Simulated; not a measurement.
# Band table of In₂Pt

```xyz
3
Lattice="0.0000 3.1820 3.1820 3.1820 0.0000 3.1820 3.1820 3.1820 0.0000" Properties=species:S:1:pos:R:3 pbc="T T T"
In    1.5910    1.5910    1.5910
In    4.7730    4.7730    4.7730
Pt    0.0000    0.0000    0.0000
```

Atom numbers follow the list: In1, In2, Pt3.

The cell comes from COD entry 9009697, which wasn't checked; take it as a given geometry.

Spin–orbit coupling is left out, though it moves levels of the heavy atoms by tenths of an eV or more.

Level of theory: DFT, PBE, all-electron LAPW, scalar-relativistic.

Sampling and basis: a Γ-centred 11×11×11 k mesh, Fermi–Dirac smearing of 0.03 eV, basis error target 1 meV/atom, no spin polarisation.

Path points, in fractions of the reciprocal vectors: Γ (0.000, 0.000, 0.000), X (0.500, 0.000, 0.500), U (0.625, 0.250, 0.625), K (0.375, 0.375, 0.750), L (0.500, 0.500, 0.500), W (0.500, 0.250, 0.750). Levels in eV from the Fermi level; bands 25 to 49, counted from the lowest band of the run. The gap is zero.

```
# k(1/Å) point b25 b26 b27 b28 b29 b30 b31 b32 b33 b34 b35 b36 b37 b38 b39 b40 b41 b42 b43 b44 b45 b46 b47 b48 b49
0.000 Γ -14.74 -14.74 -14.55 -14.55 -14.55 -14.23 -14.23 -14.23 -13.99 -13.99 -9.91 -4.20 -4.20 -4.20 -2.83 -2.83 1.10 4.50 4.50 4.50 4.81 4.81 4.81 5.77 6.10
0.123 - -14.74 -14.72 -14.55 -14.54 -14.54 -14.23 -14.23 -14.22 -14.01 -13.99 -9.84 -4.27 -4.18 -4.18 -2.86 -2.83 1.15 3.57 3.57 4.07 4.67 5.62 5.65 5.65 6.32
0.247 - -14.73 -14.68 -14.57 -14.53 -14.53 -14.24 -14.24 -14.22 -14.07 -13.99 -9.64 -4.45 -4.12 -4.12 -2.94 -2.83 1.25 2.55 2.55 2.86 4.97 5.17 6.23 6.23 7.19
0.370 - -14.72 -14.61 -14.58 -14.50 -14.50 -14.27 -14.27 -14.22 -14.15 -14.00 -9.31 -4.69 -4.01 -4.01 -3.07 -2.84 1.36 1.51 1.58 1.58 4.43 5.98 6.73 6.73 8.32
0.494 - -14.71 -14.61 -14.53 -14.47 -14.47 -14.29 -14.29 -14.26 -14.20 -14.00 -8.84 -4.93 -3.86 -3.86 -3.27 -2.84 0.18 0.69 0.69 1.45 4.06 7.04 7.36 7.36 9.48
0.617 - -14.70 -14.63 -14.45 -14.44 -14.44 -14.36 -14.31 -14.31 -14.20 -14.00 -8.24 -5.14 -3.65 -3.65 -3.56 -2.85 -1.02 -0.10 -0.10 1.53 3.82 8.11 8.11 8.26 10.60
0.740 - -14.69 -14.64 -14.44 -14.41 -14.41 -14.39 -14.33 -14.33 -14.19 -14.00 -7.53 -5.30 -4.06 -3.41 -3.41 -2.85 -1.92 -0.78 -0.78 1.58 3.69 8.96 8.96 9.53 11.19
0.864 - -14.68 -14.66 -14.50 -14.39 -14.39 -14.35 -14.35 -14.34 -14.19 -14.00 -6.70 -5.40 -4.83 -3.16 -3.16 -2.86 -2.39 -1.30 -1.30 1.60 3.62 9.79 9.79 10.63 11.37
0.987 X -14.68 -14.66 -14.52 -14.39 -14.39 -14.35 -14.35 -14.33 -14.19 -14.00 -5.97 -5.57 -5.44 -3.03 -3.03 -2.86 -2.53 -1.51 -1.51 1.61 3.60 10.22 10.22 11.11 11.37
1.031 - -14.67 -14.66 -14.52 -14.39 -14.39 -14.35 -14.35 -14.33 -14.19 -14.00 -5.97 -5.56 -5.44 -3.03 -3.02 -2.87 -2.56 -1.52 -1.49 1.65 3.63 10.09 10.13 11.13 11.52
1.075 - -14.67 -14.65 -14.52 -14.39 -14.38 -14.36 -14.36 -14.32 -14.19 -14.01 -5.97 -5.54 -5.45 -3.04 -3.00 -2.89 -2.63 -1.56 -1.43 1.74 3.71 9.80 9.89 11.16 11.27
1.118 - -14.66 -14.65 -14.52 -14.38 -14.38 -14.36 -14.36 -14.32 -14.20 -14.02 -5.96 -5.55 -5.43 -3.05 -2.97 -2.93 -2.76 -1.61 -1.34 1.88 3.85 9.46 9.57 10.84 11.18
1.162 - -14.65 -14.64 -14.52 -14.38 -14.38 -14.37 -14.36 -14.31 -14.20 -14.03 -5.95 -5.59 -5.36 -3.06 -2.97 -2.92 -2.91 -1.66 -1.22 2.02 4.06 9.11 9.22 10.42 11.16
1.205 - -14.64 -14.63 -14.53 -14.38 -14.38 -14.37 -14.37 -14.30 -14.21 -14.05 -5.93 -5.66 -5.27 -3.08 -3.07 -3.01 -2.86 -1.72 -1.07 2.17 4.34 8.76 8.84 10.02 11.12
1.249 - -14.63 -14.61 -14.53 -14.39 -14.37 -14.37 -14.37 -14.29 -14.22 -14.07 -5.92 -5.76 -5.16 -3.23 -3.09 -3.05 -2.79 -1.77 -0.91 2.30 4.69 8.42 8.46 9.64 11.04
1.293 - -14.61 -14.60 -14.53 -14.40 -14.38 -14.37 -14.36 -14.28 -14.23 -14.10 -5.90 -5.89 -5.03 -3.37 -3.12 -3.09 -2.70 -1.83 -0.72 2.41 5.08 8.08 8.09 9.28 10.76
1.336 U -14.59 -14.58 -14.54 -14.41 -14.39 -14.36 -14.35 -14.27 -14.24 -14.12 -6.05 -5.87 -4.88 -3.48 -3.15 -3.13 -2.60 -1.89 -0.52 2.51 5.52 7.71 7.77 8.94 10.45
1.412 - -14.58 -14.57 -14.54 -14.43 -14.38 -14.36 -14.35 -14.26 -14.25 -14.14 -6.15 -5.85 -4.77 -3.59 -3.18 -3.07 -2.55 -1.92 -0.48 2.70 5.77 6.97 8.11 8.59 10.51
1.488 - -14.57 -14.56 -14.54 -14.45 -14.38 -14.36 -14.34 -14.26 -14.25 -14.16 -6.24 -5.84 -4.59 -3.76 -3.19 -2.98 -2.54 -1.95 -0.53 3.15 6.08 6.16 8.02 8.47 10.37
1.563 - -14.56 -14.55 -14.54 -14.46 -14.38 -14.37 -14.33 -14.27 -14.23 -14.18 -6.30 -5.84 -4.39 -3.96 -3.20 -2.89 -2.57 -1.97 -0.59 3.77 5.35 6.41 7.54 8.70 10.18
1.639 - -14.56 -14.56 -14.53 -14.47 -14.37 -14.37 -14.32 -14.27 -14.21 -14.21 -6.32 -5.84 -4.19 -4.15 -3.20 -2.85 -2.58 -1.98 -0.62 4.35 4.71 6.62 7.27 8.80 10.09
1.714 - -14.56 -14.55 -14.54 -14.46 -14.38 -14.37 -14.33 -14.27 -14.23 -14.18 -6.30 -5.84 -4.39 -3.96 -3.20 -2.89 -2.57 -1.97 -0.59 3.77 5.35 6.41 7.54 8.70 10.18
1.790 - -14.57 -14.56 -14.54 -14.45 -14.38 -14.36 -14.34 -14.26 -14.25 -14.16 -6.24 -5.84 -4.59 -3.76 -3.19 -2.98 -2.54 -1.95 -0.53 3.15 6.08 6.16 8.02 8.47 10.37
1.865 - -14.58 -14.57 -14.54 -14.43 -14.38 -14.36 -14.35 -14.26 -14.25 -14.14 -6.15 -5.85 -4.77 -3.59 -3.18 -3.07 -2.55 -1.92 -0.48 2.70 5.77 6.97 8.11 8.59 10.51
1.941 K -14.59 -14.58 -14.54 -14.41 -14.39 -14.36 -14.35 -14.27 -14.24 -14.12 -6.05 -5.87 -4.88 -3.48 -3.15 -3.13 -2.60 -1.89 -0.52 2.51 5.52 7.71 7.77 8.94 10.45
2.072 - -14.56 -14.52 -14.52 -14.45 -14.41 -14.34 -14.33 -14.28 -14.23 -14.21 -6.68 -5.76 -4.42 -3.56 -3.25 -3.20 -2.21 -2.06 0.15 2.78 6.63 6.83 6.91 8.25 9.51
2.203 - -14.59 -14.51 -14.44 -14.44 -14.43 -14.35 -14.32 -14.32 -14.29 -14.18 -7.41 -5.61 -4.16 -3.39 -3.21 -3.18 -2.16 -1.69 0.92 3.07 5.63 6.18 6.90 8.63 9.10
2.334 - -14.62 -14.53 -14.47 -14.43 -14.40 -14.38 -14.34 -14.29 -14.27 -14.13 -8.11 -5.40 -4.06 -3.56 -3.17 -2.83 -1.80 -1.05 1.76 3.43 4.73 5.60 6.38 7.83 8.31
2.465 - -14.65 -14.55 -14.53 -14.49 -14.45 -14.33 -14.28 -14.25 -14.22 -14.08 -8.74 -5.13 -4.04 -3.74 -3.09 -2.83 -0.81 -0.33 2.62 3.87 3.93 5.17 5.95 7.14 7.49
2.595 - -14.69 -14.62 -14.56 -14.52 -14.49 -14.28 -14.26 -14.24 -14.13 -14.05 -9.24 -4.83 -4.06 -3.92 -3.00 -2.86 0.42 0.43 3.31 3.47 4.39 4.85 5.65 6.58 6.81
2.726 - -14.71 -14.68 -14.56 -14.54 -14.52 -14.25 -14.24 -14.23 -14.06 -14.02 -9.61 -4.52 -4.12 -4.06 -2.91 -2.85 1.00 1.81 3.11 4.20 4.65 4.93 5.51 6.22 6.28
2.857 - -14.73 -14.73 -14.55 -14.55 -14.54 -14.23 -14.23 -14.23 -14.01 -14.00 -9.83 -4.29 -4.18 -4.16 -2.85 -2.84 1.14 3.27 3.63 4.54 4.67 5.11 5.73 5.74 6.09
2.988 Γ -14.74 -14.74 -14.55 -14.55 -14.55 -14.23 -14.23 -14.23 -13.99 -13.99 -9.91 -4.20 -4.20 -4.20 -2.83 -2.83 1.10 4.50 4.50 4.50 4.81 4.81 4.81 5.77 6.10
3.095 - -14.73 -14.73 -14.55 -14.55 -14.55 -14.23 -14.23 -14.23 -14.00 -14.00 -9.86 -4.26 -4.18 -4.18 -2.84 -2.84 1.13 3.48 4.09 4.09 5.15 5.15 5.22 5.84 6.14
3.202 - -14.71 -14.71 -14.55 -14.54 -14.54 -14.24 -14.24 -14.23 -14.02 -14.02 -9.71 -4.44 -4.12 -4.12 -2.87 -2.87 1.01 2.53 3.57 3.57 5.29 5.37 5.37 5.71 6.41
3.309 - -14.68 -14.68 -14.55 -14.52 -14.52 -14.25 -14.25 -14.24 -14.06 -14.06 -9.46 -4.69 -4.04 -4.04 -2.90 -2.90 0.30 2.31 3.06 3.06 5.00 5.33 5.33 5.97 6.96
3.416 - -14.63 -14.63 -14.54 -14.50 -14.50 -14.27 -14.27 -14.26 -14.11 -14.11 -9.13 -4.99 -3.94 -3.94 -2.92 -2.92 -0.69 2.49 2.58 2.58 4.62 5.21 5.21 6.51 7.63
3.523 - -14.58 -14.58 -14.52 -14.48 -14.48 -14.29 -14.29 -14.28 -14.17 -14.17 -8.71 -5.32 -3.86 -3.86 -2.92 -2.92 -1.62 2.16 2.16 2.74 4.26 5.08 5.08 7.27 8.35
3.629 - -14.52 -14.52 -14.50 -14.45 -14.45 -14.32 -14.32 -14.32 -14.23 -14.23 -8.25 -5.68 -3.81 -3.81 -2.88 -2.88 -2.35 1.82 1.82 2.97 3.95 4.98 4.98 8.23 9.06
3.736 - -14.47 -14.45 -14.45 -14.42 -14.42 -14.35 -14.35 -14.35 -14.30 -14.30 -7.81 -6.04 -3.79 -3.79 -2.84 -2.84 -2.82 1.60 1.60 3.18 3.68 4.92 4.92 9.36 9.68
3.843 L -14.46 -14.40 -14.40 -14.39 -14.39 -14.39 -14.39 -14.37 -14.35 -14.35 -7.60 -6.23 -3.78 -3.78 -2.99 -2.82 -2.82 1.52 1.52 3.34 3.50 4.90 4.90 9.95 9.95
3.930 - -14.46 -14.42 -14.42 -14.41 -14.40 -14.37 -14.37 -14.36 -14.33 -14.33 -7.56 -6.21 -3.80 -3.77 -3.01 -2.83 -2.82 1.16 1.42 3.27 3.79 5.04 5.15 9.54 9.91
4.018 - -14.48 -14.45 -14.45 -14.43 -14.40 -14.37 -14.35 -14.34 -14.30 -14.30 -7.44 -6.17 -3.85 -3.72 -3.07 -2.85 -2.80 0.46 1.12 3.25 4.16 5.55 5.74 8.91 9.57
4.105 - -14.50 -14.49 -14.48 -14.44 -14.39 -14.37 -14.34 -14.31 -14.27 -14.27 -7.25 -6.10 -3.92 -3.66 -3.21 -2.86 -2.78 -0.28 0.69 3.38 4.37 6.36 6.47 8.38 9.01
4.192 - -14.52 -14.51 -14.50 -14.45 -14.39 -14.37 -14.33 -14.30 -14.25 -14.25 -7.00 -6.01 -4.00 -3.62 -3.36 -2.86 -2.73 -0.96 0.21 3.64 4.49 7.01 7.26 8.25 8.41
4.280 - -14.54 -14.54 -14.52 -14.47 -14.38 -14.37 -14.33 -14.28 -14.22 -14.22 -6.68 -5.92 -4.08 -3.83 -3.33 -2.86 -2.66 -1.53 -0.24 3.98 4.60 6.91 7.80 8.07 9.01
4.367 - -14.56 -14.56 -14.53 -14.47 -14.37 -14.37 -14.32 -14.27 -14.21 -14.21 -6.32 -5.84 -4.19 -4.15 -3.20 -2.85 -2.58 -1.98 -0.62 4.35 4.71 6.62 7.27 8.80 10.09
4.454 - -14.57 -14.57 -14.54 -14.48 -14.37 -14.37 -14.32 -14.26 -14.20 -14.20 -5.96 -5.79 -4.58 -4.20 -3.07 -2.81 -2.51 -2.31 -0.89 4.68 4.79 6.40 6.84 9.38 11.16
4.541 W -14.57 -14.57 -14.55 -14.48 -14.37 -14.37 -14.32 -14.26 -14.19 -14.19 -5.77 -5.77 -4.78 -4.21 -3.02 -2.75 -2.48 -2.48 -0.99 4.83 4.83 6.32 6.66 9.63 11.90
4.603 - -14.58 -14.56 -14.56 -14.47 -14.37 -14.37 -14.33 -14.25 -14.22 -14.16 -5.82 -5.72 -4.86 -4.11 -3.02 -2.75 -2.60 -2.34 -1.00 4.20 5.49 5.86 7.16 9.64 11.88
4.665 - -14.60 -14.58 -14.55 -14.44 -14.38 -14.36 -14.34 -14.25 -14.24 -14.13 -5.86 -5.66 -5.01 -3.90 -3.02 -2.75 -2.71 -2.20 -1.04 3.61 5.32 6.20 7.83 9.69 11.81
4.726 - -14.62 -14.60 -14.54 -14.42 -14.38 -14.36 -14.35 -14.28 -14.23 -14.09 -5.90 -5.60 -5.17 -3.65 -3.02 -2.80 -2.74 -2.05 -1.09 3.07 4.83 6.92 8.54 9.76 11.70
4.788 - -14.64 -14.62 -14.53 -14.40 -14.38 -14.36 -14.36 -14.29 -14.22 -14.06 -5.92 -5.55 -5.31 -3.39 -3.02 -2.88 -2.74 -1.90 -1.17 2.60 4.41 7.67 9.27 9.86 11.57
4.850 - -14.65 -14.64 -14.52 -14.38 -14.38 -14.37 -14.36 -14.31 -14.20 -14.04 -5.95 -5.50 -5.42 -3.15 -3.03 -2.95 -2.72 -1.75 -1.26 2.20 4.06 8.43 9.97 10.02 11.42
4.912 - -14.67 -14.65 -14.52 -14.39 -14.38 -14.37 -14.35 -14.32 -14.20 -14.02 -5.96 -5.50 -5.47 -3.03 -2.99 -2.96 -2.67 -1.63 -1.37 1.88 3.81 9.18 10.09 10.77 11.27
4.973 - -14.67 -14.66 -14.52 -14.39 -14.39 -14.36 -14.35 -14.32 -14.19 -14.01 -5.97 -5.55 -5.45 -3.03 -3.02 -2.88 -2.58 -1.54 -1.47 1.68 3.65 9.86 10.18 11.15 11.49
5.035 X -14.68 -14.66 -14.52 -14.39 -14.39 -14.35 -14.35 -14.33 -14.19 -14.00 -5.97 -5.57 -5.44 -3.03 -3.03 -2.86 -2.53 -1.51 -1.51 1.61 3.60 10.22 10.22 11.11 11.37
```

The run behind this (3 atoms in its input) took 63 s of wall time on one thread (processor not recorded). The program was a development build.
